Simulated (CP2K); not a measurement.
A run of CP2K 2026.2 is set up as follows.

File hgs_bands.inp:

```
&GLOBAL
  PROJECT hgs_bands
  RUN_TYPE ENERGY_FORCE
  PRINT_LEVEL LOW
&END GLOBAL
&FORCE_EVAL
  METHOD QS
  STRESS_TENSOR ANALYTICAL
  &DFT
    BASIS_SET_FILE_NAME BASIS_MOLOPT_UZH
    POTENTIAL_FILE_NAME POTENTIAL_UZH
    &MGRID
      CUTOFF 450
      REL_CUTOFF 60
      NGRIDS 5
    &END MGRID
    &QS
      METHOD GPW
      EPS_DEFAULT 1.0E-10
    &END QS
    &KPOINTS
      SCHEME MONKHORST-PACK 8 8 3
      GAMMA_CENTERED T
      SYMMETRY T
      SYMMETRY_BACKEND SPGLIB
    &END KPOINTS
    &SCF
      SCF_GUESS ATOMIC
      EPS_SCF 1.0E-6
      MAX_SCF 100
      ADDED_MOS 18
      CHOLESKY OFF
      EPS_EIGVAL 1.0E-7
      &DIAGONALIZATION ON
        ALGORITHM STANDARD
      &END DIAGONALIZATION
      &MIXING ON
        METHOD BROYDEN_MIXING
        ALPHA 0.4
        BETA 1.5
        NBUFFER 8
      &END MIXING
      &SMEAR ON
        METHOD FERMI_DIRAC
        ELECTRONIC_TEMPERATURE [K] 1160.452
      &END SMEAR
    &END SCF
    &XC
      &XC_FUNCTIONAL
        &GGA_X_PBE
        &END GGA_X_PBE
        &GGA_C_PBE
        &END GGA_C_PBE
      &END XC_FUNCTIONAL
    &END XC
    &PRINT
      &KPOINTS ON
      &END KPOINTS
      &MULLIKEN ON
      &END MULLIKEN
      &MO ON
        ENERGIES T
        OCCUPATION_NUMBERS T
        &EACH
          QS_SCF 0
        &END EACH
        ADD_LAST NUMERIC
      &END MO
      &BAND_STRUCTURE
        FILE_NAME bands.bs
        ADDED_MOS 4
        &KPOINT_SET
          UNITS B_VECTOR
          NPOINTS 8
          SPECIAL_POINT GAMMA 0.00000000 0.00000000 0.00000000
          SPECIAL_POINT M 0.50000000 0.00000000 0.00000000
          SPECIAL_POINT K 0.33333333 0.33333333 0.00000000
          SPECIAL_POINT GAMMA 0.00000000 0.00000000 0.00000000
          SPECIAL_POINT A 0.00000000 0.00000000 0.50000000
          SPECIAL_POINT L 0.50000000 0.00000000 0.50000000
          SPECIAL_POINT H 0.33333333 0.33333333 0.50000000
          SPECIAL_POINT A 0.00000000 0.00000000 0.50000000
        &END KPOINT_SET
        &KPOINT_SET
          UNITS B_VECTOR
          NPOINTS 8
          SPECIAL_POINT L 0.50000000 0.00000000 0.50000000
          SPECIAL_POINT M 0.50000000 0.00000000 0.00000000
        &END KPOINT_SET
        &KPOINT_SET
          UNITS B_VECTOR
          NPOINTS 8
          SPECIAL_POINT K 0.33333333 0.33333333 0.00000000
          SPECIAL_POINT H 0.33333333 0.33333333 0.50000000
        &END KPOINT_SET
      &END BAND_STRUCTURE
    &END PRINT
  &END DFT
  &SUBSYS
    &CELL
      ABC 4.1450000000 4.1450000000 9.4960000000
      ALPHA_BETA_GAMMA 90.0000000000 90.0000000000 119.9999999999
      PERIODIC XYZ
    &END CELL
    &COORD
      Hg  0.5807145000 1.0058270187 0.0000000000
      Hg  -1.4917855000 2.5838482800 3.1653333330
      Hg  2.9835710000 0.0000000000 6.3306666670
      S   1.0592547500 1.8346830452 4.7480000000
      S   -1.0132452500 1.7549922535 7.9133333330
      S   2.0264905000 0.0000000000 1.5826666670
    &END COORD
    &KIND Hg
      BASIS_SET TZVP-MOLOPT-PBE-GTH-q12
      POTENTIAL GTH-PBE-q12
    &END KIND
    &KIND S
      BASIS_SET TZVP-MOLOPT-PBE-GTH-q6
      POTENTIAL GTH-PBE-q6
    &END KIND
    &PRINT
      &ATOMIC_COORDINATES ON
      &END ATOMIC_COORDINATES
      &CELL ON
      &END CELL
    &END PRINT
  &END SUBSYS
  &PRINT
    &FORCES ON
    &END FORCES
    &STRESS_TENSOR ON
    &END STRESS_TENSOR
  &END PRINT
&END FORCE_EVAL
```

Potentials or basis: POTENTIAL_UZH Hg GTH-PBE-q12, S GTH-PBE-q6; TZVP-MOLOPT-PBE-GTH basis.

Run with:

```console
$ OMP_NUM_THREADS=1 mpirun -n 3 cp2k.psmp -i hgs_bands.inp -o hgs_bands.out
```

Estimate the pressure.

5.5 GPa.

What does it give for the band gap on the k mesh?

1.37 eV, indirect (least direct gap 1.40 eV).

Estimate the Mulliken charges.

Hg +0.49; S -0.49 e.

What does it give for the band gap along the path?

1.37 eV, indirect (least direct gap 1.40 eV).

Levels at the corners of the path, in eV from the valence-band top:
| point | band 24 | band 25 | band 26 | band 27 | band 28 | band 29 | band 30 | band 31 |
| --- | --- | --- | --- | --- | --- | --- | --- | --- |
| Γ | -1.41 | -0.35 | -0.03 | -0.03 | 1.37 | 3.34 | 3.34 | 4.91 |
| M | -2.07 | -1.13 | -0.76 | -0.67 | 1.74 | 3.00 | 3.00 | 3.42 |
| K | -2.66 | -1.35 | -0.84 | -0.84 | 2.44 | 2.76 | 2.76 | 5.59 |
| Γ | -1.41 | -0.35 | -0.03 | -0.03 | 1.37 | 3.34 | 3.34 | 4.91 |
| A | -1.34 | -0.10 | -0.04 | -0.04 | 2.29 | 2.29 | 3.01 | 4.80 |
| L | -1.81 | -1.79 | -0.73 | -0.70 | 2.01 | 2.67 | 3.16 | 4.06 |
| H | -2.08 | -1.98 | -1.98 | -0.58 | 2.72 | 3.38 | 3.38 | 4.95 |
| A | -1.34 | -0.10 | -0.04 | -0.04 | 2.29 | 2.29 | 3.01 | 4.80 |
| L | -1.81 | -1.79 | -0.73 | -0.70 | 2.01 | 2.67 | 3.16 | 4.06 |
| M | -2.07 | -1.13 | -0.76 | -0.67 | 1.74 | 3.00 | 3.00 | 3.42 |
| K | -2.66 | -1.35 | -0.84 | -0.84 | 2.44 | 2.76 | 2.76 | 5.59 |
| H | -2.08 | -1.98 | -1.98 | -0.58 | 2.72 | 3.38 | 3.38 | 4.95 |

Caveat: spin-orbit coupling is left out, which moves the levels of the heavy elements; the basis of atomic orbitals isn't converged, which shifts pressures, moduli and gaps. Expect the measured gap to be larger: semilocal functionals such as PBE lack the derivative discontinuity.

Timing: the PBE band structure behind this (6 atoms in its input) took 35 s of wall time on 3 MPI ranks of Intel Xeon Platinum 8559C (Emerald Rapids). The host was shared with other jobs.
